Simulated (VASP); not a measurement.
# Cu2O (Pn-3m) in VASP: notebook

The runs below take Cu2O through single point, with LDA+U, HF.

Program: VASP 6.6.1. These are calculated values, not measurements. Logs are shortened: lines on timing, memory, paths and dates and some standing lists are left out, and cuts for length are marked.

## (1) The cell of the first run

The structure is cubic, space group Pn-3m (No. 224). Conventional cell: a = 4.260 Å, b = 4.260 Å, c = 4.260 Å, α = 90.00°, β = 90.00°, γ = 90.00°. Cu (site symmetry -3m) has 2 O at 1.84 Å within 2.4 Å. O (site symmetry -43m) has 4 Cu at 1.84 Å within 2.4 Å.

## (2) Single point, LDA+U

INCAR reads:

```
SYSTEM = Cu2O
PREC = Accurate
ENCUT = 520
EDIFF = 1E-6
ISMEAR = 0
SIGMA = 0.01
LREAL = .FALSE.
LASPH = .TRUE.
NELM = 150
ALGO = Normal
ISIF = 2
LWAVE = .FALSE.
LCHARG = .FALSE.
LMAXMIX = 4
LDAU = .TRUE.
LDAUTYPE = 2
LDAUL = 2 -1
LDAUU = 1 0
LDAUJ = 0 0
LDAUPRINT = 1
GGA = CA
NBANDS = 37
LUSENCCL = .FALSE.
```

KPOINTS reads:

```
regular mesh
0
G
  4 4 4
  0 0 0
```

POSCAR reads:

```
Cu2O
1.0
    4.2600000000      0.0000000000      0.0000000000
    0.0000000000      4.2600000000      0.0000000000
    0.0000000000      0.0000000000      4.2600000000
Cu O
4 2
Direct
    0.2500000000      0.2500000000      0.2500000000
    0.2500000000      0.7500000000      0.7500000000
    0.7500000000      0.7500000000      0.2500000000
    0.7500000000      0.2500000000      0.7500000000
    0.0000000000      0.0000000000      0.0000000000
    0.5000000000      0.5000000000      0.5000000000
```

Potentials or basis: VASP PAW LDA potentials, release 64 (Cu, O).

Run with:

```sh
cat potpaw_LDA.64/Cu/POTCAR potpaw_LDA.64/O/POTCAR > POTCAR
mpirun -np 1 vasp_std > vasp.out
```

OUTCAR:

```text
SYSTEM = Cu2O
   PREC = Accurate
   ENCUT = 520
   EDIFF = 1E-6
   ISMEAR = 0
   LREAL = .FALSE.
   LASPH = .TRUE.
   NELM = 150
   ISIF = 2
   GGA = CA

 ion  position               nearest neighbor table
   1  0.250  0.250  0.250-   5 1.84   6 1.84
   2  0.250  0.750  0.750-   5 1.84   6 1.84
   3  0.750  0.750  0.250-   5 1.84   6 1.84
   4  0.750  0.250  0.750-   5 1.84   6 1.84
   5  0.000  0.000  0.000-   1 1.84   2 1.84   3 1.84   4 1.84
   6  0.500  0.500  0.500-   1 1.84   2 1.84   3 1.84   4 1.84

  LATTYP: Found a simple cubic cell.
 ALAT       =     4.2600000000

  Lattice vectors:

 A1 = (   4.2600000000,   0.0000000000,   0.0000000000)
 A2 = (   0.0000000000,   4.2600000000,   0.0000000000)
 A3 = (   0.0000000000,   0.0000000000,   4.2600000000)

Analysis of symmetry for initial positions (statically):
=====================================================================
 Subroutine PRICEL returns:
 Original cell was already a primitive cell.

 Routine SETGRP: Setting up the symmetry group for a
 simple cubic supercell.

 Subroutine GETGRP returns: Found 48 space group operations
 (whereof 24 operations were pure point group operations)
 out of a pool of 48 trial point group operations.

The static configuration has the point symmetry T_d .
 The point group associated with its full space group is O_h .

Analysis of symmetry for dynamics (positions and initial velocities):
=====================================================================
 Subroutine PRICEL returns:
 Original cell was already a primitive cell.

 Routine SETGRP: Setting up the symmetry group for a
 simple cubic supercell.

 Subroutine GETGRP returns: Found 48 space group operations
 (whereof 24 operations were pure point group operations)
 out of a pool of 48 trial point group operations.

The dynamic configuration has the point symmetry T_d .
 The point group associated with its full space group is O_h .

 Subroutine INISYM returns: Found 48 space group operations
 (whereof 24 operations are pure point group operations),
 and found     1 'primitive' translations

----------------------------------------------------------------------------------------

                                     Primitive cell

  volume of cell :      77.3088

  direct lattice vectors                    reciprocal lattice vectors
     4.260000000  0.000000000  0.000000000     0.234741784  0.000000000  0.000000000
     0.000000000  4.260000000  0.000000000     0.000000000  0.234741784  0.000000000
     0.000000000  0.000000000  4.260000000     0.000000000  0.000000000  0.234741784

  length of vectors
     4.260000000  4.260000000  4.260000000     0.234741784  0.234741784  0.234741784

  position of ions in fractional coordinates (direct lattice)
     0.250000000  0.250000000  0.250000000
     0.250000000  0.750000000  0.750000000
     0.750000000  0.750000000  0.250000000
     0.750000000  0.250000000  0.750000000
     0.000000000  0.000000000  0.000000000
     0.500000000  0.500000000  0.500000000

  ion indices of the primitive-cell ions
   primitive index   ion index
                 1           1
                 2           2
                 3           3
                 4           4
                 5           5
                 6           6

----------------------------------------------------------------------------------------

 KPOINTS: regular mesh

Automatic generation of k-mesh.
 Grid dimensions read from file:
 generate k-points for:    4    4    4

 Generating k-lattice:

  Cartesian coordinates                     Fractional coordinates (reciprocal lattice)
     0.058685446  0.000000000  0.000000000     0.250000000  0.000000000  0.000000000
     0.000000000  0.058685446  0.000000000     0.000000000  0.250000000  0.000000000
     0.000000000  0.000000000  0.058685446     0.000000000  0.000000000  0.250000000

  Length of vectors
     0.058685446  0.058685446  0.058685446

  Shift w.r.t. Gamma in fractional coordinates (k-lattice)
     0.000000000  0.000000000  0.000000000

 Subroutine IBZKPT returns following result:
 ===========================================

 Found     10 irreducible k-points:

 Following reciprocal coordinates:
            Coordinates               Weight
  0.000000  0.000000  0.000000      1.000000
  0.250000  0.000000  0.000000      6.000000
  0.500000  0.000000  0.000000      3.000000
  0.250000  0.250000  0.000000     12.000000
  0.500000  0.250000  0.000000     12.000000
  0.500000  0.500000  0.000000      3.000000
  0.250000  0.250000  0.250000      8.000000
  0.500000  0.250000  0.250000     12.000000
  0.500000  0.500000  0.250000      6.000000
  0.500000  0.500000  0.500000      1.000000
   k-points           NKPTS =     10   k-points in BZ     NKDIM =     10   number of bands    NBANDS=     37
   number of dos      NEDOS =    301   number of ions     NIONS =      6
   total plane-waves  NPLWV =  32768
   dimension x,y,z NGX =    32 NGY =   32 NGZ =   32
   dimension x,y,z NGXF=    64 NGYF=   64 NGZF=   64
   ions per type =               4   2
   NGX,Y,Z   is equivalent  to a cutoff of  12.49, 12.49, 12.49 a.u.
   NGXF,Y,Z  is equivalent  to a cutoff of  24.98, 24.98, 24.98 a.u.
 SYSTEM =  Cu2O
   PREC   = accura    normal or accurate (medium, high low for compatibility)
   ISTART =      0    job   : 0-new  1-cont  2-samecut
   ICHARG =      2    charge: 1-file 2-atom 10-const
   ISPIN  =      1    spin polarized calculation?
   LNONCOLLINEAR =      F non collinear calculations
   LSORBIT =      F    spin-orbit coupling
   LASPH  =      T    aspherical Exc in radial PAW
   ENCUT  =  520.0 eV  38.22 Ry    6.18 a.u.   7.92  7.92  7.92*2*pi/ulx,y,z
   NELM   =    150;   NELMIN=  2; NELMDL= -5     # of ELM steps
   EDIFF  = 0.1E-05   stopping-criterion for ELM
   LREAL  =      F    real-space projection
   EDIFFG = 0.1E-04   stopping-criterion for IOM
   NSW    =      0    number of steps for IOM
   IBRION =     -1    ionic relax: 0-MD 1-quasi-New 2-CG
   NFREE  =      0    steps in history (QN), initial steepest desc. (CG)
   ISIF   =      2    stress and relaxation
   ISYM   =      2    0-nonsym 1-usesym 2-fastsym
   POTIM  = 0.5000    time-step for ionic-motion
   TEBEG  =    0.0;   TEEND  =   0.0 temperature during run
   PSTRESS=    0.0 pullay stress
   NELECT =      56.0000    total number of electrons
   NUPDOWN=      -1.0000    fix difference up-down
   EMIN   =  10.00;   EMAX   =-10.00  energy-range for DOS
   EFERMI =   0.00;   METHOD = LEGACY
   ISMEAR =     0;   SIGMA  =   0.01  broadening in eV -4-tet -1-fermi 0-gaus
   EFERMI_NEDOS =   21; number of points for ismear=-14 and -15
   IALGO  =     38    algorithm
   IMIX   =      4    mixing-type and parameters
     AMIX     =   0.40;   BMIX     =  1.00
     AMIX_MAG =   1.60;   BMIX_MAG =  1.00
  volume/ion in A,a.u.               =      12.88        86.95
  Fermi-wavevector in a.u.,A,eV,Ry     =   1.470261  2.778391 29.411289  2.161669
  Thomas-Fermi vector in A             =   2.585540
   LORBIT       =      0    0 simple, 1 ext, 2 COOP (PROOUT), +10 PAW based schemes
 LDA+U is selected, type is set to LDAUTYPE =  2
   angular momentum for each species LDAUL =     2   -1
   U (eV)           for each species LDAUU =   1.0  0.0
   J (eV)           for each species LDAUJ =   0.0  0.0
   GGA     = CA    functional components
   LHFCALC =     F    Hartree Fock is set to
   AEXX    =    0.0000 exact exchange contribution
   IVDW    =     0    specifies the selected vdW correction
   LEPSILON=     F    determine dielectric tensor
   LRPA    =     F    only Hartree local field effects (RPA)
 non-spin polarized calculation
 Gauss-broadening in eV      SIGMA  =   0.01
  energy-cutoff  :      520.00
  volume of cell :       77.31
 maximum number of plane-waves:      2103
 NGX is ok and might be reduce to    32
   NGX = 15   NGY = 15   NGZ = 15

atom =   1  type =  1  l = 2

 onsite density matrix

spin component  1

  0.9108 -0.0353 -0.0092 -0.0353  0.0000
 -0.0353  0.9108  0.0046 -0.0353 -0.0080
 -0.0092  0.0046  0.9544  0.0046 -0.0000
 -0.0353 -0.0353  0.0046  0.9108  0.0080
  0.0000 -0.0080 -0.0000  0.0080  0.9544

spin component  2

  0.9108 -0.0353 -0.0092 -0.0353  0.0000
 -0.0353  0.9108  0.0046 -0.0353 -0.0080
 -0.0092  0.0046  0.9544  0.0046 -0.0000
 -0.0353 -0.0353  0.0046  0.9108  0.0080
  0.0000 -0.0080 -0.0000  0.0080  0.9544
[... 100 lines left out ...]
 occupancies and eigenvectors

  o =  0.8401  v = -0.5774 -0.5774 -0.0000  0.5774 -0.0000  0.0000  0.0000  0.0000  0.0000  0.0000      0.0000  0.0000  0.0000  0.0000  0.0000  0.0000  0.0000  0.0000  0.0000  0.0000
  o =  0.8401  v =  0.0000  0.0000  0.0000  0.0000  0.0000 -0.5774 -0.5774  0.0000  0.5774 -0.0000      0.0000  0.0000  0.0000  0.0000  0.0000  0.0000  0.0000  0.0000  0.0000  0.0000
  o =  0.9383  v =  0.6691 -0.3346 -0.5731  0.3346 -0.0000  0.0000  0.0000  0.0000  0.0000  0.0000      0.0000  0.0000  0.0000  0.0000  0.0000  0.0000  0.0000  0.0000  0.0000  0.0000
  o =  0.9383  v =  0.0000  0.5795 -0.0000  0.5795 -0.5731  0.0000  0.0000  0.0000  0.0000  0.0000      0.0000  0.0000  0.0000  0.0000  0.0000  0.0000  0.0000  0.0000  0.0000  0.0000
  o =  0.9383  v =  0.0000  0.0000  0.0000  0.0000  0.0000  0.6691 -0.3346 -0.5731  0.3346 -0.0000      0.0000  0.0000  0.0000  0.0000  0.0000  0.0000  0.0000  0.0000  0.0000  0.0000
  o =  0.9383  v =  0.0000  0.0000  0.0000  0.0000  0.0000  0.0000  0.5795  0.0000  0.5795 -0.5731      0.0000  0.0000  0.0000  0.0000  0.0000  0.0000  0.0000  0.0000  0.0000  0.0000
  o =  0.9623  v =  0.4679 -0.2340  0.8195  0.2340  0.0000 -0.0000 -0.0000 -0.0000 -0.0000 -0.0000      0.0000  0.0000 -0.0000 -0.0000  0.0000  0.0000  0.0000  0.0000  0.0000  0.0000
  o =  0.9623  v = -0.0000 -0.0000 -0.0000 -0.0000 -0.0000  0.4679 -0.2340  0.8195  0.2340  0.0000      0.0000  0.0000  0.0000  0.0000  0.0000  0.0000  0.0000 -0.0000 -0.0000  0.0000
  o =  0.9623  v =  0.0000  0.0000  0.0000  0.0000  0.0000  0.0000  0.4052  0.0000  0.4052  0.8195      0.0000  0.0000  0.0000  0.0000  0.0000  0.0000  0.0000  0.0000  0.0000  0.0000
  o =  0.9623  v =  0.0000  0.4052 -0.0000  0.4052  0.8195  0.0000  0.0000  0.0000  0.0000  0.0000      0.0000  0.0000  0.0000  0.0000  0.0000  0.0000  0.0000  0.0000  0.0000  0.0000

 number of electron      56.0000097 magnetization

 Free energy of the ion-electron system (eV)
  ---------------------------------------------------
  ext. energy  EPLUGINS =         0.00000000
  ---------------------------------------------------
  free energy    TOTEN  =       -31.16560513 eV

  energy without entropy =      -31.16560513  energy(sigma->0) =      -31.16560513

 E-fermi :   4.4127     XC(G=0): -11.4821

 val. band max:        4.3033103783   @ k =   0.0000   0.0000   0.0000
 cond. band min:       4.8987454447   @ k =   0.0000   0.0000   0.0000
 fundamental gap:      0.5954350664
 Fermi energy:         4.4126696048

 k-point     1 :       0.0000    0.0000    0.0000
  band No.  band energies     occupation
      1     -15.4029      2.00000
      2     -14.6008      2.00000
      3      -2.9158      2.00000
      4      -2.9158      2.00000
      5      -2.9158      2.00000
      6      -0.4798      2.00000
[... 389 lines left out ...]
     36      12.1694      0.00000
     37      18.2446      0.00000

------------------------ aborting loop because EDIFF is reached ----------------------------------------

  FORCE on cell =-STRESS in cart. coord.  units (eV):
  Direction    XX          YY          ZZ          XY          YZ          ZX
  --------------------------------------------------------------------------------------
  -------------------------------------------------------------------------------------
  Total       -3.6605491     -3.6605491     -3.6605491      0.0000000      0.0000000     -0.0000000
  in kB      -75.8626513    -75.8626513    -75.8626513      0.0000000      0.0000000     -0.0000000
  external PRESSURE =     -75.8626513 kB  Pullay stress =       0.0000000 kB

 VOLUME and BASIS-vectors are now :
 -----------------------------------------------------------------------------
  energy-cutoff  :      520.00
  volume of cell :       77.31
      direct lattice vectors                 reciprocal lattice vectors
     4.260000000  0.000000000  0.000000000     0.234741784  0.000000000  0.000000000
     0.000000000  4.260000000  0.000000000     0.000000000  0.234741784  0.000000000
     0.000000000  0.000000000  4.260000000     0.000000000  0.000000000  0.234741784

 POSITION                                       TOTAL-FORCE (eV/Angst)
 -----------------------------------------------------------------------------------
      1.06500      1.06500      1.06500        -0.000000      0.000000      0.000000
      1.06500      3.19500      3.19500        -0.000000      0.000000     -0.000000
      3.19500      3.19500      1.06500         0.000000     -0.000000      0.000000
      3.19500      1.06500      3.19500        -0.000000      0.000000      0.000000
      0.00000      0.00000      0.00000        -0.000000     -0.000000      0.000000
      2.13000      2.13000      2.13000        -0.000000     -0.000000      0.000000
 -----------------------------------------------------------------------------------
    total drift:                               -0.000000      0.000000      0.000000

  FREE ENERGIE OF THE ION-ELECTRON SYSTEM (eV)
  ---------------------------------------------------
  free  energy   TOTEN  =       -31.1656051331 eV

  energy  without entropy=      -31.1656051331  energy(sigma->0) =      -31.16560513
```

Run time: 41 s. Hardware: 1 × NVIDIA H100 80GB with 1 thread of AMD EPYC 7R13 (Zen 3), shared host; peak memory 1.2 GiB.

Results:

| Property | Result |
| --- | --- |
| Free energy | -31.1656 eV |
| Pressure | -7.6 GPa |
| Band gap on the k mesh | 0.60 eV |

Eigenvalues of the final occupation matrices:
```tsv
site	spin	trace	eigenvalues
site 1 d	1	4.64	0.84 0.94 0.94 0.96 0.96
site 1 d	2	4.64	0.84 0.94 0.94 0.96 0.96
site 2 d	1	4.64	0.84 0.94 0.94 0.96 0.96
site 2 d	2	4.64	0.84 0.94 0.94 0.96 0.96
site 3 d	1	4.64	0.84 0.94 0.94 0.96 0.96
site 3 d	2	4.64	0.84 0.94 0.94 0.96 0.96
site 4 d	1	4.64	0.84 0.94 0.94 0.96 0.96
site 4 d	2	4.64	0.84 0.94 0.94 0.96 0.96
```

Caveat: the cell stands under tension; semilocal functionals underestimate gaps, and a narrow one can read as zero.

## (3) Single point, LDA+U

INCAR reads:

```
SYSTEM = Cu2O
ALGO = Normal ; EDIFF = 1E-7
ENCUT = 520 ; ISIF = 2
ISMEAR = 0 ; LASPH = .TRUE.
LCHARG = .TRUE. ; LDAU = .TRUE.
LDAUJ = 0 0 ; LDAUL = 2 -1
LDAUPRINT = 1 ; LDAUTYPE = 2
LDAUU = 2 0 ; LELF = .TRUE.
LMAXMIX = 4 ; LREAL = .FALSE.
LUSENCCL = .FALSE. ; LVHAR = .TRUE.
LWAVE = .FALSE. ; NBANDS = 37
NELM = 150 ; PREC = Accurate
SIGMA = 0.01
```

KPOINTS reads:

```
k-points
0
G
  4 4 4
  0 0 0
```

POSCAR is that of step 2.

Potentials or basis: VASP PAW LDA potentials, release 64 (Cu, O).

Run with:

```sh
cat potpaw_LDA.64/Cu/POTCAR potpaw_LDA.64/O/POTCAR > POTCAR
mpirun -np 1 vasp_std > vasp.out
```

Run time: 41 s. Hardware: 1 × NVIDIA H100 80GB with 1 thread of AMD EPYC 7R13 (Zen 3), shared host; peak memory 1.2 GiB.

Results (log left out):

```
Free energy            : -29.9012 eV
Pressure               : -8.1 GPa
Band gap on the k mesh : 0.64 eV
```

Levels at points of the mesh, in eV from the valence-band top:
```
           k point  band 25  band 26  band 27  band 28  band 29  band 30  band 31  band 32
(0.00, 0.00, 0.00)    -1.84     0.00     0.00     0.00     0.64     1.54     1.54     8.15
(0.50, 0.00, 0.00)    -1.33    -1.33    -0.37    -0.37     2.45     2.45     4.47     4.47
(0.50, 0.50, 0.00)    -1.35    -1.35    -0.65    -0.65     2.12     2.12     4.07     4.07
(0.50, 0.50, 0.50)    -1.04    -0.62    -0.62    -0.62     2.75     2.75     2.75     5.08
```

Eigenvalues of the final occupation matrices:
| site | spin | trace | eigenvalues |
| --- | --- | --- | --- |
| site 1 d | 1 | 4.66 | 0.85 0.94 0.94 0.96 0.96 |
| site 1 d | 2 | 4.66 | 0.85 0.94 0.94 0.96 0.96 |
| site 2 d | 1 | 4.66 | 0.85 0.94 0.94 0.96 0.96 |
| site 2 d | 2 | 4.66 | 0.85 0.94 0.94 0.96 0.96 |
| site 3 d | 1 | 4.66 | 0.85 0.94 0.94 0.96 0.96 |
| site 3 d | 2 | 4.66 | 0.85 0.94 0.94 0.96 0.96 |
| site 4 d | 1 | 4.66 | 0.85 0.94 0.94 0.96 0.96 |
| site 4 d | 2 | 4.66 | 0.85 0.94 0.94 0.96 0.96 |

Caveat: the cell stands under tension; semilocal functionals underestimate gaps, and a narrow one can read as zero.

(Continued in part 2 of 2.)
